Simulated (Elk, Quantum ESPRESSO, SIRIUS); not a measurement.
**MgO: 3 runs at one level of theory**

```
CELL_PARAMETERS angstrom
0.00000 2.09700 2.09700
2.09700 0.00000 2.09700
2.09700 2.09700 0.00000
ATOMIC_POSITIONS crystal
Mg 0.00000 0.00000 0.00000
O 0.50000 0.50000 0.50000
```

The cell is a database's computed one, not the measured one.

Alike in all runs: task equation of state; functional PBEsol; k mesh 11 × 11 × 11; occupations fermi-dirac, width 0.05 eV; no spin polarisation; no spin-orbit coupling.

```tsv
program and potentials	plane-wave cutoff (eV)	notes	equilibrium volume (Å³/atom)	bulk modulus (GPa)
Elk, all-electron APW+lo, large basis	-	-	9.36	157.2
Quantum ESPRESSO, PseudoDojo 0.4.1 SR PBEsol standard	1143	-	?	?
SIRIUS, all-electron FP-LAPW, apw+lo standard	-	-	9.35	157.8
```

Estimate from the other rows what the run with Quantum ESPRESSO, PseudoDojo 0.4.1 SR PBEsol standard gave.

Equilibrium volume 9.35 Å³/atom; bulk modulus 157.3 GPa. The other rows, which needn't bracket it: equilibrium volume 9.35 to 9.36; bulk modulus 157.2 to 157.8.

Quantum ESPRESSO was version 7.5.
